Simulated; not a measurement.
# Band structure of InRh

```yaml
crystal:
  lattice:
    - [3.20968, 0.00000, 0.00000]
    - [0.00000, 3.20968, 0.00000]
    - [0.00000, 0.00000, 3.20968]
  atoms:
    - { symbol: In, position: [0.00000, 0.00000, 0.00000] }
    - { symbol: Rh, position: [0.50000, 0.50000, 0.50000] }
```

Atom numbers follow the list: In1, Rh2.

The cell is the one relaxed in the Materials Project (mp-899), not relaxed further here; entries there can be hypothetical.

Spin–orbit coupling is left out, though it moves levels of the heavy atoms by tenths of an eV or more.

All numbers below come from DFT, r2SCAN, all-electron LAPW, scalar-relativistic.

Settings: a Γ-centred 11×11×11 k mesh, Fermi–Dirac smearing of 0.03 eV, basis error target 0.25 meV/atom, no spin polarisation.

Points in fractions of the reciprocal vectors of this cell: Γ (0, 0, 0), X (0, 0.5, 0), M (0.5, 0.5, 0), R (0.5, 0.5, 0.5). The path joins them by straight lines in the order Γ–X–M–Γ–R–X–R–M; legs that retrace an earlier one aren't tabulated. Energies are in eV from the Fermi level.

Is there a gap?

none: bands cross the Fermi level, a metal.

List the levels between -20 and 5.5 eV at the symmetry points.


Γ: -15.69 (×2), -15.18 (×3), -10.78, -3.55 (×2), -1.39 (×3), 4.85 (×3)
X: -15.61, -15.30 (×2), -15.26, -15.14, -6.82, -6.41, -3.54, -2.78 (×2), -1.49, 0.01
M: -15.62, -15.46, -15.36 (×2), -14.93, -6.39, -3.16, -2.44 (×2), -1.97 (×2), -0.59, 3.01, 3.73
R: -15.50 (×3), -14.92 (×2), -4.99 (×3), -0.53 (×2), 0.57, 4.35 (×3)

Run time: the run behind this (2 atoms in its input) took 35 s (wall time) on one thread (processor not recorded). The program was a development build.
